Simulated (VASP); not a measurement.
# SiRu (Pm-3m) in VASP: a series of runs

Runs on SiRu. Level: PBE. Tasks: single point.

Everything below comes from runs of VASP 6.6.1. Logs are shortened: lines on timing, memory, paths and dates and some standing lists are left out, and cuts for length are marked.

## Step 1: Starting point

It takes space group Pm-3m (No. 221, cubic). Conventional cell: a = 2.916 Å, b = 2.916 Å, c = 2.916 Å, α = 90.00°, β = 90.00°, γ = 90.00°. Ru (site symmetry m-3m) is surrounded by 8 Si at 2.53 Å. Around Si (site symmetry m-3m) lie 8 Ru at 2.53 Å.

The cell comes from a database or a generator and needn't be the stable form of this composition.

## Step 2: Single point, PBE

The input, INCAR:

```
PREC     = Accurate       # precision mode
ENCUT    = 300            # plane-wave cutoff, eV
EDIFF    = 1E-7           # SCF threshold, eV
ISMEAR   = 1              # smearing method
SIGMA    = 0.15           # smearing width, eV
LREAL    = False          # projectors in reciprocal space
LASPH    = True           # aspherical terms in the spheres
NELM     = 100            # most SCF steps
ALGO     = Normal         # electronic algorithm
ISIF     = 2              # what is computed and relaxed
LWAVE    = False          # write WAVECAR
LCHARG   = False          # write CHGCAR
GGA      = PE             # functional
NBANDS   = 16             # bands
ADDGRID  = False
```

The input, KPOINTS:

```
regular mesh
0
Gamma
  12 12 12
```

The input, POSCAR:

```
SiRu
1.0
    2.9161240700      0.0000000000      0.0000000000
    0.0000000000      2.9161240700      0.0000000000
    0.0000000000      0.0000000000      2.9161240700
Ru Si
1 1
Direct
    0.0000000000      0.0000000000      0.0000000000
    0.5000000000      0.5000000000      0.5000000000
```

Potentials or basis: VASP PAW PBE potentials, release 64 (Ru_pv, Si).

The run is started by

```sh
$ cat potpaw_PBE.64/Ru_pv/POTCAR potpaw_PBE.64/Si/POTCAR > POTCAR
$ mpirun -np 1 vasp_std > vasp.out
```

OUTCAR:

```text
PREC = Accurate
   ENCUT = 300
   EDIFF = 1E-7
   ISMEAR = 1
   LREAL = False
   LASPH = True
   NELM = 100
   ISIF = 2
   GGA = PE

 Found     84 irreducible k-points:

 Following reciprocal coordinates:
            Coordinates               Weight
  0.000000  0.000000  0.000000      1.000000
  0.083333  0.000000  0.000000      6.000000
  0.166667  0.000000  0.000000      6.000000
  0.250000  0.000000  0.000000      6.000000
  0.333333  0.000000  0.000000      6.000000
  0.416667  0.000000  0.000000      6.000000
   k-points           NKPTS =     84   k-points in BZ     NKDIM =     84   number of bands    NBANDS=     16
   number of dos      NEDOS =    301   number of ions     NIONS =      2
   total plane-waves  NPLWV =   4096
   dimension x,y,z NGX =    16 NGY =   16 NGZ =   16
   dimension x,y,z NGXF=    32 NGYF=   32 NGZF=   32
   ions per type =               1   1
   NGX,Y,Z   is equivalent  to a cutoff of   9.12,  9.12,  9.12 a.u.
   NGXF,Y,Z  is equivalent  to a cutoff of  18.24, 18.24, 18.24 a.u.
 SYSTEM =  unknown system
   PREC   = accura    normal or accurate (medium, high low for compatibility)
   ISTART =      0    job   : 0-new  1-cont  2-samecut
   ICHARG =      2    charge: 1-file 2-atom 10-const
   ISPIN  =      1    spin polarized calculation?
   LNONCOLLINEAR =      F non collinear calculations
   LSORBIT =      F    spin-orbit coupling
   LASPH  =      T    aspherical Exc in radial PAW
   ENCUT  =  300.0 eV  22.05 Ry    4.70 a.u.   4.12  4.12  4.12*2*pi/ulx,y,z
   NELM   =    100;   NELMIN=  2; NELMDL= -5     # of ELM steps
   EDIFF  = 0.1E-06   stopping-criterion for ELM
   LREAL  =      F    real-space projection
   EDIFFG = 0.1E-05   stopping-criterion for IOM
   NSW    =      0    number of steps for IOM
   IBRION =     -1    ionic relax: 0-MD 1-quasi-New 2-CG
   NFREE  =      0    steps in history (QN), initial steepest desc. (CG)
   ISIF   =      2    stress and relaxation
   ISYM   =      2    0-nonsym 1-usesym 2-fastsym
   POTIM  = 0.5000    time-step for ionic-motion
   TEBEG  =    0.0;   TEEND  =   0.0 temperature during run
   PSTRESS=    0.0 pullay stress
   NELECT =      18.0000    total number of electrons
   NUPDOWN=      -1.0000    fix difference up-down
   EMIN   =  10.00;   EMAX   =-10.00  energy-range for DOS
   EFERMI =   0.00;   METHOD = LEGACY
   ISMEAR =     1;   SIGMA  =   0.15  broadening in eV -4-tet -1-fermi 0-gaus
   EFERMI_NEDOS =   21; number of points for ismear=-14 and -15
   IALGO  =     38    algorithm
   IMIX   =      4    mixing-type and parameters
     AMIX     =   0.40;   BMIX     =  1.00
     AMIX_MAG =   1.60;   BMIX_MAG =  1.00
  volume/ion in A,a.u.               =      12.40        83.67
  Fermi-wavevector in a.u.,A,eV,Ry     =   1.471272  2.780301 29.451737  2.164642
  Thomas-Fermi vector in A             =   2.586428
   LORBIT       =      0    0 simple, 1 ext, 2 COOP (PROOUT), +10 PAW based schemes
   GGA     = PE    functional components
   LHFCALC =     F    Hartree Fock is set to
   AEXX    =    0.0000 exact exchange contribution
   IVDW    =     0    specifies the selected vdW correction
   LEPSILON=     F    determine dielectric tensor
   LRPA    =     F    only Hartree local field effects (RPA)
 non-spin polarized calculation
 Methfessel and Paxton  Order N= 1 SIGMA  =   0.15
  energy-cutoff  :      300.00
  volume of cell :       24.80
 maximum number of plane-waves:       304
   NGX =  9   NGY =  9   NGZ =  9

 number of electron      18.0000028 magnetization

 Free energy of the ion-electron system (eV)
  ---------------------------------------------------
  ext. energy  EPLUGINS =         0.00000000
  ---------------------------------------------------
  free energy    TOTEN  =       -15.88320398 eV

  energy without entropy =      -15.88261246  energy(sigma->0) =      -15.88300681

 E-fermi :  13.4926     XC(G=0): -13.2500

 val. band max:       13.4855182737   @ k =   0.5000   0.4167   0.2500
 cond. band min:      13.5842738809   @ k =   0.5000   0.4167   0.2500
 fundamental gap:      0.0987556072
 Fermi energy:        13.4925900576

 k-point     1 :       0.0000    0.0000    0.0000
  band No.  band energies     occupation
      1     -29.3965      2.00000
      2     -29.3965      2.00000
      3     -29.3965      2.00000
      4       0.2298      2.00000
      5       8.3220      2.00000
      6       8.3220      2.00000
[... 8 lines left out ...]
     15      24.5398      0.00000
     16      25.0103      0.00000

 k-point     2 :       0.0833    0.0000    0.0000
  band No.  band energies     occupation
      1     -29.4157      2.00000
      2     -29.3948      2.00000
      3     -29.3948      2.00000
      4       0.3658      2.00000
      5       8.3324      2.00000
      6       8.3780      2.00000
[... 8 lines left out ...]
     15      24.5334      0.00000
     16      25.4795      0.00000

 k-point     3 :       0.1667    0.0000    0.0000
  band No.  band energies     occupation
      1     -29.4679      2.00000
      2     -29.3902      2.00000
      3     -29.3902      2.00000
      4       0.7667      2.00000
      5       8.2661      2.00000
      6       8.5371      2.00000
[... 8 lines left out ...]
     15      24.5354      0.00000
     16      27.0473      0.00000

 k-point     4 :       0.2500    0.0000    0.0000
  band No.  band energies     occupation
      1     -29.5387      2.00000
      2     -29.3839      2.00000
      3     -29.3839      2.00000
      4       1.4102      2.00000
      5       7.8778      2.00000
      6       8.7701      2.00000
[... 8 lines left out ...]
     15      24.5350      0.00000
     16      27.6438      0.00000

 k-point     5 :       0.3333    0.0000    0.0000
  band No.  band energies     occupation
      1     -29.6089      2.00000
      2     -29.3775      2.00000
      3     -29.3775      2.00000
      4       2.2612      2.00000
      5       7.0343      2.00000
      6       9.0257      2.00000
[... 8 lines left out ...]
     15      24.5366      0.00000
     16      25.8747      0.00000

 k-point     6 :       0.4167    0.0000    0.0000
  band No.  band energies     occupation
      1     -29.6600      2.00000
      2     -29.3730      2.00000
      3     -29.3730      2.00000
      4       3.2552      2.00000
      5       5.9265      2.00000
      6       9.2302      2.00000
[... 8 lines left out ...]
     15      24.2078      0.00000
     16      24.2078      0.00000

 [... further k-points ...]
[... 5 lines left out ...]
  --------------------------------------------------------------------------------------
  -------------------------------------------------------------------------------------
  Total        0.7683764      0.7683764      0.7683764     -0.0000000     -0.0000000     -0.0000000
  in kB       49.6439797     49.6439797     49.6439797     -0.0000000     -0.0000000     -0.0000000
  external PRESSURE =      49.6439797 kB  Pullay stress =       0.0000000 kB

 VOLUME and BASIS-vectors are now :
 -----------------------------------------------------------------------------
  energy-cutoff  :      300.00
  volume of cell :       24.80
      direct lattice vectors                 reciprocal lattice vectors
     2.916124070  0.000000000  0.000000000     0.342920938  0.000000000  0.000000000
     0.000000000  2.916124070  0.000000000     0.000000000  0.342920938  0.000000000
     0.000000000  0.000000000  2.916124070     0.000000000  0.000000000  0.342920938

 POSITION                                       TOTAL-FORCE (eV/Angst)
 -----------------------------------------------------------------------------------
      0.00000      0.00000      0.00000         0.000000      0.000000      0.000000
      1.45806      1.45806      1.45806         0.000000      0.000000      0.000000
 -----------------------------------------------------------------------------------
    total drift:                                0.000000      0.000000     -0.000000

  FREE ENERGIE OF THE ION-ELECTRON SYSTEM (eV)
  ---------------------------------------------------
  free  energy   TOTEN  =       -15.8832039825 eV

  energy  without entropy=      -15.8826124556  energy(sigma->0) =      -15.88300681
```

Run time: 6.5 s. Hardware: 1 thread of Intel Xeon 6975P-C (Granite Rapids), shared host; peak memory 0.12 GiB.

The run converged, but some of its settings lie outside the range that counts as converged, so its numbers aren't taken as properties of the crystal.

Results:

```
Free energy            : -15.8832 eV
Pressure               : 5.0 GPa
Band gap on the k mesh : none (metal or under the smearing width)
```

Caveat: the cutoff is under 1.25 times the usual one of these potentials, so pressure, stress and relaxed cells hold a basis-set (Pulay) error.

## Step 3: Single point, PBE

Changes to INCAR since step 2:

```diff
@@ -1,3 +1,3 @@
 PREC     = Accurate       # precision mode
-ENCUT    = 300            # plane-wave cutoff, eV
+ENCUT    = 250            # plane-wave cutoff, eV
 EDIFF    = 1E-7           # SCF threshold, eV
```

The input, KPOINTS:

```
regular mesh
0
Gamma
  14 14 14
```

POSCAR is that of step 2.

Potentials or basis: VASP PAW PBE potentials, release 64 (Ru_pv, Si).

The run is started by

```sh
$ cat potpaw_PBE.64/Ru_pv/POTCAR potpaw_PBE.64/Si/POTCAR > POTCAR
$ mpirun -np 1 vasp_std > vasp.out
```

OUTCAR:

```text
PREC = Accurate
   ENCUT = 250
   EDIFF = 1E-7
   ISMEAR = 1
   LREAL = False
   LASPH = True
   NELM = 100
   ISIF = 2
   GGA = PE

 Found    120 irreducible k-points:

 Following reciprocal coordinates:
            Coordinates               Weight
  0.000000  0.000000  0.000000      1.000000
  0.071429  0.000000  0.000000      6.000000
  0.142857  0.000000  0.000000      6.000000
  0.214286  0.000000  0.000000      6.000000
  0.285714  0.000000  0.000000      6.000000
  0.357143  0.000000  0.000000      6.000000
[... 175 lines left out ...]
      4       2.5341      2.00000
      5       6.7336      2.00000
      6       9.0978      2.00000
[... 8 lines left out ...]
     15      24.6633      0.00000
     16      25.4267      0.00000

 [... further k-points ...]
[... 5 lines left out ...]
  --------------------------------------------------------------------------------------
  -------------------------------------------------------------------------------------
  Total        0.3273224      0.3273224      0.3273224      0.0000000      0.0000000     -0.0000000
  in kB       21.1479547     21.1479547     21.1479547      0.0000000      0.0000000     -0.0000000
  external PRESSURE =      21.1479547 kB  Pullay stress =       0.0000000 kB

 VOLUME and BASIS-vectors are now :
 -----------------------------------------------------------------------------
  energy-cutoff  :      250.00
  volume of cell :       24.80
      direct lattice vectors                 reciprocal lattice vectors
     2.916124070  0.000000000  0.000000000     0.342920938  0.000000000  0.000000000
     0.000000000  2.916124070  0.000000000     0.000000000  0.342920938  0.000000000
     0.000000000  0.000000000  2.916124070     0.000000000  0.000000000  0.342920938

 POSITION                                       TOTAL-FORCE (eV/Angst)
 -----------------------------------------------------------------------------------
      0.00000      0.00000      0.00000         0.000000      0.000000      0.000000
      1.45806      1.45806      1.45806         0.000000      0.000000      0.000000
 -----------------------------------------------------------------------------------
    total drift:                               -0.000000      0.000000      0.000000

  FREE ENERGIE OF THE ION-ELECTRON SYSTEM (eV)
  ---------------------------------------------------
  free  energy   TOTEN  =       -15.8582640779 eV

  energy  without entropy=      -15.8584552521  energy(sigma->0) =      -15.85832780
```

stdout:

```text
POSCAR found type information on POSCAR RuSi
 POSCAR found :  2 types and       2 ions
 scaLAPACK will be used
 LDA part: xc-table for (Slater+PW92), standard interpolation
 POSCAR, INCAR and KPOINTS ok, starting setup
 FFT: planning ... GRIDC
 FFT: planning ... GRID_SOFT
 FFT: planning ... GRID
 WAVECAR not read
 entering main loop
```

It took 5 s on 1 thread of Intel Xeon 6975P-C (Granite Rapids), shared host; peak memory 0.12 GiB.

These settings aren't checked as converged: the numbers below hold their error.

Results:

```yaml
Free_energy: -15.8583 eV
Band_gap_on_the_k_mesh: none (metal or under the smearing width)
```

Caveat: the cutoff is under 1.25 times the usual one of these potentials, so pressure, stress and relaxed cells hold a basis-set (Pulay) error.

## Step 4: Single point, PBE

Changes to INCAR since step 3:

```diff
@@ -1,3 +1,3 @@
 PREC     = Accurate       # precision mode
-ENCUT    = 250            # plane-wave cutoff, eV
+ENCUT    = 500            # plane-wave cutoff, eV
 EDIFF    = 1E-7           # SCF threshold, eV
```

The input, KPOINTS:

```
regular mesh
0
Gamma
  10 10 10
```

POSCAR is that of step 3.

The run is started by

```sh
$ cat potpaw_PBE.64/Ru_pv/POTCAR potpaw_PBE.64/Si/POTCAR > POTCAR
$ mpirun -np 1 vasp_std > vasp.out
```

Run time: 7.3 s. Hardware: 1 thread of Intel Xeon 6975P-C (Granite Rapids), shared host; peak memory 0.15 GiB.

These settings aren't checked as converged: the numbers below hold their error.

What came out:

| Property | Result |
| --- | --- |
| Free energy | -15.9097 eV |
| Pressure | 5.6 GPa |
| Band gap on the k mesh | none (metal or under the smearing width) |

## Step 5: Single point, PBE

Changes to INCAR since step 4:

```diff
@@ -1,3 +1,3 @@
 PREC     = Accurate       # precision mode
-ENCUT    = 500            # plane-wave cutoff, eV
+ENCUT    = 350            # plane-wave cutoff, eV
 EDIFF    = 1E-7           # SCF threshold, eV
```

The input, KPOINTS:

```
regular mesh
0
Gamma
  12 12 12
```

POSCAR is that of step 4.

The run is started by

```sh
$ cat potpaw_PBE.64/Ru_pv/POTCAR potpaw_PBE.64/Si/POTCAR > POTCAR
$ mpirun -np 1 vasp_std > vasp.out
```

Wall time 7.1 s (1 thread of Intel Xeon 6975P-C (Granite Rapids), shared host); peak memory 0.13 GiB.

The run converged, but some of its settings lie outside the range that counts as converged, so its numbers aren't taken as properties of the crystal.

Results:

| Item | Value |
| --- | --- |
| Free energy | -15.8901 eV |
| Pressure | 4.4 GPa |
| Band gap on the k mesh | none (metal or under the smearing width) |

## Step 6: Single point, PBE

Changes to INCAR since step 5:

```diff
@@ -1,3 +1,3 @@
 PREC     = Accurate       # precision mode
-ENCUT    = 350            # plane-wave cutoff, eV
+ENCUT    = 400            # plane-wave cutoff, eV
 EDIFF    = 1E-7           # SCF threshold, eV
```

KPOINTS is that of step 5.

POSCAR is that of step 5.

Potentials or basis: VASP PAW PBE potentials, release 64 (Ru_pv, Si).

The run is started by

```sh
$ cat potpaw_PBE.64/Ru_pv/POTCAR potpaw_PBE.64/Si/POTCAR > POTCAR
$ mpirun -np 1 vasp_std > vasp.out
```

Run time: 14 s. Hardware: 1 thread of Intel Xeon 6975P-C (Granite Rapids), shared host; peak memory 0.14 GiB.

The run converged, but some of its settings lie outside the range that counts as converged, so its numbers aren't taken as properties of the crystal.

What came out:

| Property | Result |
| --- | --- |
| Free energy | -15.8938 eV |
| Pressure | 5.0 GPa |
| Band gap on the k mesh | none (metal or under the smearing width) |

## Step 7: For comparison

An earlier run on the cell as given: functional PBE; potentials or basis VASP PAW PBE potentials, release 64 (Ru_pv, Si); cutoff 520 eV; k mesh 9 × 9 × 9; occupations fermi-dirac, width 0.05 eV; no spin polarisation.

* Pressure: 5.7 GPa
* Band gap on the k mesh: none (metal or under the smearing width)
